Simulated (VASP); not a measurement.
**LiO: single point with PBE**

Crystal: LiO.

```xyz
2
Lattice="2.6716 0.0000 0.0000 0.0000 2.6716 0.0000 0.0000 0.0000 2.1319" Properties=species:S:1:pos:R:3 pbc="T T T"
O     1.3358    1.3358    1.0659
Li    0.0000    0.0000    0.0000
```

The cell comes from a database or a generator and needn't be the stable form of this composition.

```yaml
Program: VASP 6.6.1
Task: single point
Functional: PBE
Potentials_or_basis: VASP PAW PBE potentials, release 64 (O_GW, Li_GW)
Cutoff: 500 eV
k_mesh: 5 × 5 × 6
Occupations: gaussian, width 0.02 eV
Spin: no spin polarisation
```

* Pressure: -0.5 GPa
* Band gap on the k mesh: none (metal or under the smearing width)

Stress tensor (GPa, compression positive):
```
-0.92  0.00  0.00
 0.00 -0.92  0.00
 0.00  0.00  0.49
```

Levels at points of the mesh, in eV from the Fermi level:
```csv
k point,band 1,band 2,band 3,band 4,band 5,band 6
"(0.00, 0.00, 0.00)",-18.46,-1.37,-1.37,1.78,8.44,14.71
"(0.00, 0.00, 0.50)",-16.03,-5.46,0.19,0.19,8.53,16.55
```

It took 2.1 s on 1 thread of Intel(R) Xeon(R) 6975P-C (Granite Rapids), on a shared host, peak memory 0.12 GiB.

Caveat: the k mesh is coarse (spacing up to 0.49 Å⁻¹), so the values aren't converged; the cutoff is under 1.25 times the usual one of these potentials, so pressure, stress and relaxed cells hold a basis-set (Pulay) error; an odd number of electrons without spin polarisation forces a metal; a magnetic or distorted state may lie lower.
